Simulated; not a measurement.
**YO3H3 (P6_3/m): the band gap by level of theory**

All numbers come from an electronic-structure code. No magnetic order and no zero-point or thermal motion.

Structure: YO3H3 (P6_3/m) from a database of computed structures, at its r2SCAN minimum. Space group P6_3/m (No. 176), hexagonal; a = 6.280 Å, c = 3.531 Å in the conventional setting, 8.61 Å³ an atom. Y has 9 O at 2.41–2.45 Å; H has 1 O at 0.96 Å; O has 1 H at 0.96 Å and 3 Y at 2.41–2.45 Å.

```xyz
14
Lattice="6.2799 0.0000 0.0000 -3.1399 5.4385 0.0000 0.0000 0.0000 3.5313" Properties=species:S:1:pos:R:3 pbc="T T T"
Y     0.0000    3.6257    0.8828
Y     3.1399    1.8128    2.6485
H     4.9758    0.7513    0.8828
H     1.8373    4.6848    2.6485
H     1.3027    0.7538    0.8828
H    -1.8358    4.6873    2.6485
H    -0.0014    1.5050    2.6485
H     3.1414    3.9335    0.8828
O     1.6306    3.7453    2.6485
O     4.0589    0.4605    0.8828
O     1.5093    1.6932    0.8828
O    -0.9189    4.9781    2.6485
O    -0.7117    2.1537    2.6485
O     3.8517    3.2848    0.8828
```

Relaxed lattice by functional, symmetry kept:

| functional | k mesh | a (Å) | c (Å) | volume (Å³/atom) |
| --- | --- | --- | --- | --- |
| PBE | 6×6×6 | 6.373 | 3.538 | 8.89 |
| r2SCAN | 6×6×6 | 6.280 | 3.531 | 8.61 |

Gaps on the r2SCAN cell, each the least over its mesh and the special points:

| level | k mesh | gap (eV) | kind | edges | least direct gap (eV) |
| --- | --- | --- | --- | --- | --- |
| PBE | 6×6×8 | 3.85 | direct | Γ | 3.85 |
| PBE+SOC | 6×6×8 | 3.85 | direct | Γ | 3.85 |
| r2SCAN | 6×6×8 | 4.41 | direct | Γ | 4.41 |
| HSE06 | 6×6×4 | 5.56 | direct | Γ | 5.56 |
| PBE0 | 6×6×4 | 6.30 | direct | Γ | 6.30 |

PBE: smearing of 0.02 eV; the others have fixed occupations.
Wave cutoffs: 420 eV, 500 eV (r2SCAN).

HSE06 gives a direct gap of 5.56 eV at Γ. Spin-orbit coupling changes the PBE gap by 0.00 eV, to 3.85 eV.

r2SCAN covers 33 % of the step from PBE to HSE06. For gaps to 0.1 eV, spin-orbit coupling (up to 0.01 eV here) can be left out. Among these functionals the gap stays direct.

r2SCAN (ground state on 6×6×6): The electronic dielectric tensor ε∞ is 3.06 along x and y, 3.26 along z. Born charges, averaged over directions: Y +3.58, H +0.37, O -1.56 e. The program notes that the ground state's band table doesn't vouch for all the bands that the response reads.

Only the levels marked +SOC include spin-orbit coupling.

The meshes of the hybrids are coarse, so their gaps aren't converged to the digits shown.

Run times: 8 timed runs behind this (inputs of 14 atoms) took 22 s to 3.9 min of wall time each (median 45 s), on one NVIDIA H100 GPU, with 2 threads of AMD EPYC 7R13 (Zen 3). Of these: r2SCAN single point, 22 s; PBE band structure, 30 s; r2SCAN relaxation, 44 s; PBE relaxation, 46 s; PBE0 single point, 1.8 min; HSE06 single point, 2 min. Each time covers all that its run computed. The hosts were shared, and the program was a development build.
